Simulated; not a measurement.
CrB: enthalpy under pressure, worked through

All numbers below come from an electronic-structure code, DFT PBE, scalar-relativistic, plane waves, PAW. Run with 420 eV cutoff, 16×16×14 k-mesh, Gaussian smearing of 0.10 eV, no spin polarisation.

The relaxed crystal:

```
Cr B
1.0
     1.46231   -3.91859    0.00000
     1.46231    3.91859    0.00000
     0.00000    0.00000    2.91413
Cr B
2 2
Cartesian
  1.4623 -2.7800 2.1856
  1.4623 2.7800 0.7285
  1.4623 -0.5061 2.1856
  1.4623 0.5061 0.7285
```

Cell and atoms were relaxed at each target pressure within the start's symmetry (Cmcm), at zero temperature; other phases can be more stable under pressure. H = E + PV with P the target; E is the free energy at the smearing used, whose derivative the pressure is, per atom and counted from zero pressure. Spin polarisation was left out, and a magnetic state may lie lower. The mesh named is that at zero pressure; some other pressures ran on another.

```
P (GPa) V (Å³/atom) E − E0 (meV) H − H0 (meV)
      0        8.349           0.0           0.0
      3        8.267           0.8         155.6
      8        8.140           5.1         411.6
     15        7.977          16.7         763.6
     30        7.676          58.6        1495.9
     60        7.203         189.3        2886.8
```

Problem. Thermodynamics gives dH/dP = V along a relaxed path. Integrate V over P by the trapezoid rule and compare with the computed enthalpies.

Solution. With 1 eV/Å³ = 160.22 GPa, each step adds the mean volume times ΔP / 160.22:
```csv
P (GPa),∫V dP (meV),H − H0 (meV),difference (meV)
3,155.6,155.6,0.0
8,411.6,411.6,0.0
15,763.7,763.6,0.1
30,1496.4,1495.9,0.6
60,2889.4,2886.8,2.7
```

V(P) curves upward, so the trapezoid rule runs high; integrating a smooth curve through the same points puts that excess at about 2.7 meV at 60 GPa, against the 2.7 meV found.

Problem. At 60 GPa, how much of the enthalpy change is stored energy and how much is the PV term?

Solution. E rises by 189 meV/atom and PV is 60 × 7.203 / 160.22 = 2697 meV/atom, so PV makes 93 % of ΔH. So between rival structures at high pressure a small difference in volume can outweigh the difference in energy: 1 % of this volume is worth 27.0 meV/atom at this pressure.

Problem. What bulk modulus do the lowest pressures give?

Solution. From the pressures that the runs reached, -3.02 GPa (8.436 Å³) and 3.01 GPa (8.267 Å³), B = −ΔP/Δln V = 6.03 / 0.0201 = 299 GPa, a mean over that range.

Time and hardware: 7 of the runs behind this (inputs of 4 atoms) needed 34 to 99 s of wall time each (median 41 s), on one thread of AMD EPYC 9R45 (Zen 5) or Intel Xeon Platinum 8259CL (Skylake/Cascade Lake). Among them: PBE cell relaxation, 99 s. Launch command: `dft run input.yaml --threads 1 --pin off --max-ram 2560MiB --backend cpu --events-out ev --progress --plain --runs-dir out`. The hosts were shared with other jobs. The program was a development build.
